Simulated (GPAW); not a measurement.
## MoS3 in GPAW: the effect of functional

Slab: MoS3, a slab with vacuum.

```xyz
8
Lattice="3.1845 0.0000 0.0000 -1.5923 2.7579 0.0000 0.0000 0.0000 48.7898" Properties=species:S:1:pos:R:3 pbc="T T T"
S     0.0000    1.8386    7.5000
S     1.5923    0.9193   19.6193
Mo    0.0000    1.8386   21.1695
S     1.5923    0.9193   22.7208
S     0.0000    1.8386   26.0690
Mo    1.5923    0.9193   27.6203
S     0.0000    1.8386   29.1705
S     1.5923    0.9193   41.2898
```

The cell isn't the ideal one: the (0 0 1) slab of MoS2, cut from the database cell, not relaxed.

Alike in all runs:

- Program: GPAW 26.7.0
- Task: single point
- Cutoff: 450 eV
- Basis: pw
- k mesh: 10 × 10 × 1
- Occupations: fermi-dirac, width 0.05 eV
- Spin: no spin polarisation

Problem. One run gave: largest force 0.44 eV/Å; work function 7.32 eV. Which functional did it use?
A. WC
B. BEEF-vdW
C. revPBE
D. vdW-DF-cx
E. r2SCAN

Solution. B.

```tsv
functional	potentials or basis	largest force (eV/Å)	work function (eV)
PBE	GPAW PAW data sets (gpaw-data 1.2.1)	0.24	7.05
PBEsol	PAW data sets generated in the run's folder for this functional	0.13	7.07
RPBE	the program's PAW data sets (release 1.2.1) made for this functional	0.45	6.98
r2SCAN	GPAW PAW data sets (gpaw-data 1.2.1)	0.04	7.35
vdW-DF-cx	GPAW PAW data sets (gpaw-data 1.2.1)	0.26	7.10
BEEF-vdW	GPAW PAW data sets (gpaw-data 1.2.1)	0.44	7.32
revPBE	the program's PAW data sets (release 1.2.1) made for this functional	0.39	6.98
WC	PAW data sets generated in the run's folder for this functional	0.08	7.07
```

Caveats: the PAW data sets were made with another functional, which shifts forces and pressure a little (some runs).

Run times: 8 timed runs behind this (inputs of 8 atoms) needed 4.3 to 16 min of wall time each (median 5.8 min), on one thread of Intel Xeon Platinum 8259CL (Skylake/Cascade Lake). Of these: RPBE single point, 4.3 min; PBE single point, 4.9 min; revPBE single point, 5.8 min; BEEF-vdW single point, 5.8 min; WC single point, 6.1 min; r2SCAN single point, 16 min. Each time covers all that its run computed. The hosts were shared with other jobs.
